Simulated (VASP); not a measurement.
# CuI: relaxation of the atoms

CuI, P1 (no. 1), 4 atoms in the cell. PBE; PAW potentials I, Cu (PBE set).

What the run is for: geometry.

## Input

INCAR:
```
  GGA = PE
  ISMEAR = 0
  SIGMA = 0.03
  LWAVE = False
  LCHARG = False
  ISIF = 2
  NSW = 120
  PREC = Accurate
  LASPH = True
  LREAL = False
  ALGO = Normal
  EDIFF = 1E-7
  NELM = 120
  GGA_COMPAT = False
  IBRION = 2
  EDIFFG = -0.002
  NELMIN = 4
  ENCUT = 590
  EFERMI = MIDGAP
  KPAR = 4
```

KPOINTS:
```
Automatic mesh
0
Gamma
  6 6 4
  0 0 0
```

POSCAR:
```
CuI
1.0
    4.0901961900      0.0000000000      0.0000000000
    0.0000000000      4.0901961900      0.0000000000
    0.0000000000      0.0000000000      6.5514580400
I Cu
2 2
Direct
    0.0115280000      0.4993250000      0.7591220000
    0.4809290000     -0.0056990000      0.2552630000
    0.0125220000     -0.0012590000     -0.0153950000
    0.4998480000      0.5248380000     -0.0014880000
```

Commands:
```
cat potpaw_PBE.64/I/POTCAR potpaw_PBE.64/Cu/POTCAR > POTCAR
mpirun -np 4 vasp_std > vasp.out
```

## Result

- Ionic steps: 30
- SCF steps in all: 197

Ionic steps:

| Step | Energy (eV) | Largest force (eV/A) | SCF steps |
|---|---|---|---|
| 1 | -10.95239 | 1.1672 | 20 |
| 2 | -11.03109 | 0.6302 | 10 |
| 3 | -11.07435 | 0.1910 | 12 |
| 4 | -11.07455 | 0.1847 | 8 |
| 5 | -11.07820 | 0.1437 | 8 |
| 6 | -11.08340 | 0.0524 | 10 |
| 7 | -11.08360 | 0.0569 | 8 |
| 8 | -11.08440 | 0.0436 | 7 |
| 9 | -11.08501 | 0.0198 | 8 |
| 10 | -11.08512 | 0.0076 | 6 |
| 21 | -11.08519 | 0.0076 | 6 |
| 22 | -11.08521 | 0.0062 | 7 |
| 23 | -11.08523 | 0.0051 | 7 |
| 24 | -11.08523 | 0.0053 | 6 |
| 25 | -11.08524 | 0.0040 | 4 |
| 26 | -11.08524 | 0.0046 | 6 |
| 27 | -11.08525 | 0.0022 | 6 |
| 28 | -11.08525 | 0.0023 | 4 |
| 29 | -11.08525 | 0.0022 | 4 |
| 30 | -11.08525 | 0.0016 | 4 |

Limits: this is another structure than the stable one of the compound.

VASP 6.6.1 took 589 s on 4 cores (Intel Xeon Platinum 8488C (Sapphire Rapids)), a shared host.
